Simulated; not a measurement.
**Relaxation of BaC2**

All numbers below come from DFT PBE, scalar-relativistic, plane waves, PAW. Settings: 420 eV cutoff, 18×18×18 k-mesh, Gaussian smearing of 0.10 eV, no spin polarisation.

What was changed in CaSi2: Ca → Ba, Si → C on all its sites, cell and atoms relaxed.

Input:

```yaml
crystal:
  lattice:
    - [1.4464773142, 0.8351240667, 5.331910758]
    - [-1.4464773142, 0.8351240667, 5.331910758]
    - [0.0, -1.6702481334, 5.331910758]
  atoms:
    - { symbol: Ba, position: [0.0, 0.0, 0.0] }
    - { symbol: C, position: [0.8235958502, 0.8235958502, 0.8235958502] }
    - { symbol: C, position: [0.1764041498, 0.1764041498, 0.1764041498] }
basis:
  ecutwfc: 420
kpoints:
  mp_grid: { grid: [18, 18, 18] }
hamiltonian:
  xc: pbe
scf:
  occupations: { method: gaussian, width: 0.1 }
output:
  forces: true
  stress: true
  eigenvalues: true
relax:
  adjacent_minimum: "off"
  f_tol: 0.01
  max_steps: 60
  cell: { stress_tol: 0.1 }
```

F is the free energy. Steps run on the plane waves of an earlier cell, but the last one, and at times one on the way, on a freshly chosen basis, so a repeated geometry can differ a little in energy.

At step 2 the energy rises: a step can overshoot before the optimiser corrects it.

Steps:

```tsv
step	F − F(1) (eV)	largest force component (eV/Å)	V (Å³/atom)	P (GPa)
1	0.0000	0.199	12.882	1.86
2	0.0146	0.061	13.479	-3.90
3	-0.0055	0.024	13.107	-0.55
4	-0.0057	0.027	13.086	-0.31
5	-0.0059	0.037	13.064	-0.06
6	-0.0060	0.000	13.064	0.00
7	-0.0072	0.000	13.064	0.04
8	-0.0072	0.000	13.070	0.00
9	-0.0072	0.000	13.070	0.00
```

Relaxed structure:

```xyz
3
Lattice="1.4485 0.8363 5.3942 -1.4485 0.8363 5.3942 0.0000 -1.6726 5.3942" Properties=species:S:1:pos:R:3 pbc="T T T"
Ba    0.0000    0.0000    0.0000
C     0.0000    0.0000   13.3449
C     0.0000    0.0000    2.8377
```

Symmetry: R-3m, No. 166, trigonal system. Conventional cell: a = 2.897 Å, b = 2.897 Å, c = 16.183 Å, α = 90.00°, β = 90.00°, γ = 120.00°. Around Ba (site symmetry -3m) lie 8 C at 2.84 to 3.06 Å and 6 Ba at 2.90 Å. C (site symmetry 3m) has 3 C at 1.70 Å as nearest neighbours.

The run converged. The run took about 2.3 core-minutes.